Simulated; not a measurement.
A run of the program:

The input input.yaml:

```yaml
crystal:
  lattice:
    - [0.0, 2.23455, 2.23455]
    - [2.23455, 0.0, 2.23455]
    - [2.23455, 2.23455, 0.0]
  atoms:
    - { symbol: Nb, position: [0.0, 0.0, 0.0] }
    - { symbol: C, position: [0.5, 0.5, 0.5] }
kpoints:
  mp_grid: { grid: [10, 10, 10] }
  band_path:
    path:
      - [0.0, 0.0, 0.0]
      - [0.5, 0.0, 0.5]
      - [0.5, 0.25, 0.75]
      - [0.375, 0.375, 0.75]
      - [0.0, 0.0, 0.0]
      - [0.5, 0.5, 0.5]
      - [0.625, 0.25, 0.625]
      - [0.5, 0.25, 0.75]
    npoints: 8
scf:
  occupations: { method: fermi_dirac, width: 0.05 }
hamiltonian:
  xc: revpbe
  pseudopotentials: { kind: all_electron, lapw: { basis_error: 0.001 } }
output:
  forces: true
  stress: true
  eigenvalues: true
```

Potentials or basis: all-electron LAPW, scalar-relativistic.

Command:

```bash
$ dft run input.yaml --threads 1 --pin off --max-ram 3072MiB --backend cpu --events-out ev --progress --plain --runs-dir out
```

Hardware: 1 thread of Intel(R) Xeon(R) Platinum 8259CL CPU @ 2.50GHz (Skylake/Cascade Lake), with other jobs on the host.

Problem. How long does it take, and how much memory?

Solution. It took 13 s on 1 thread of Intel(R) Xeon(R) Platinum 8259CL CPU @ 2.50GHz (Skylake/Cascade Lake), on a shared host, peak memory 0.39 GiB. Counts: scf iterations 7, plane waves 259, k points 47, bands 23.
